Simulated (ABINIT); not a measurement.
**ZrSi in ABINIT: tuning solver**

The system is ZrSi.

```
Zr Si
1.0
     1.88200   -4.95850    0.00000
     1.88200    4.95850    0.00000
     0.00000    0.00000    3.74800
Zr Si
2 2
Direct
  0.64085 0.34686 0.23391
  0.35024 0.64467 0.75704
  0.91790 0.07653 0.23947
  0.05634 0.91183 0.76147
```

The cell isn't the ideal one: atoms moved at random, drawn with an rms of 0.05 Å.

```yaml
Program: ABINIT 10.8.3 (patched build)
Task: single point
Functional: PBE
Potentials_or_basis: JTH PAW PBE v2.0
Cutoff: 463 eV
k_mesh: 8 × 8 × 7
Occupations: fermi-dirac, width 0.05 eV
Spin: no spin polarisation
```

These are the settings of the first run; the series varies solver, with any setting tied to it.

Hardware: 16 MPI ranks on Arm Neoverse N1.

```
                                       solver  energy less the last converged row (meV/atom)  SCF cycles  wall time (s)
             band-by-band conjugate gradients                                           0.00          21             62
                                       LOBPCG                                           0.00          10             44
                          Chebyshev filtering                                           0.00          12             47
                       RMM-DIIS after 4 steps                                           0.00          32             94
conjugate gradients, no time-reversal storage                                           0.00          25             72
```

Fastest here: LOBPCG (44 s), level within noise with Chebyshev filtering; slowest of those that converged: RMM-DIIS after 4 steps (94 s). These are single runs, one after another on one machine, so differences under about a fifth mean little.
